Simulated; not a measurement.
The system is BaHCl.

```
Ba Cl H
1.0
     4.40800    0.00000    0.00000
     0.00000    4.40800    0.00000
     0.00000    0.00000    7.20200
Ba Cl H
2 2 2
Direct
  0.50000 0.00000 0.78500
  0.00000 0.50000 0.21500
  0.50000 0.00000 0.35000
  0.00000 0.50000 0.65000
  0.50000 0.50000 0.00000
  0.00000 0.00000 0.00000
```

Program: an electronic-structure code. Alike in all runs: task band structure; potentials or basis all-electron LAPW, scalar-relativistic; no spin polarisation; cell as given; k mesh 6 × 6 × 4; smearing fermi-dirac 0.05 eV; basis error allowed 0.002 eV/atom.

Problem. Order these runs on this cell by their pressure, lowest first.
A. level r2SCAN; cutoff (eV) 136
B. level PBEsol; cutoff (eV) 135
C. level LDA; cutoff (eV) 135

Solution. C (-3.1 GPa), B (-1.6 GPa), A (0.1 GPa).

Run times: 3 timed runs behind this (inputs of 6 atoms) needed 20 to 24 s of wall time each, on 4 threads of Intel Xeon at 2.5 GHz (Skylake/Cascade Lake). The hosts were shared, so the times are rough. The program was a development build.
